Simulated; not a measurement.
Crystal: VH.

```xyz
2
Lattice="0.0000 1.9638 1.9638 1.9638 0.0000 1.9638 1.9638 1.9638 0.0000" Properties=species:S:1:pos:R:3 pbc="T T T"
V     0.0000    0.0000    0.0000
H     1.9638    1.9638    1.9638
```

The cell comes from a database or a generator and needn't be the stable form of this composition.

Base run:

```yaml
Program: an electronic-structure code
Functional: PBE
Potentials_or_basis: built-in PAW
Cutoff: "420 eV (not typed: the program's choice for these potentials)"
k_mesh: 10 × 10 × 10
Occupations: fermi-dirac, width 0.05 eV
Spin: collinear spin, ferromagnetic start
Starting_moments: "[1.0, 0.0] μB"
Fixed_moment: 1 μB
```

Its results: pressure 5.7 GPa; site moments V +0.65; H +0.04 μB.

The run is repeated on the same cell with these changes: fixed moment from 1 μB to 0.5 μB; moments at the start from [1.0, 0.0] to [0.5, 0.0]. What comes out?

Pressure 3.4 GPa; site moments V +0.34; H +0.02 μB.

Caveats: the total moment is fixed, so each spin has its own Fermi level; the thresholds are loose for stress.

Of two timed runs behind this (PBE single point; inputs of 2 atoms), the shorter took 0.71 s of wall time and the longer 0.72 s, on 2 threads of Arm Neoverse V2. The hosts were shared, so the times are rough. The program was a development build.
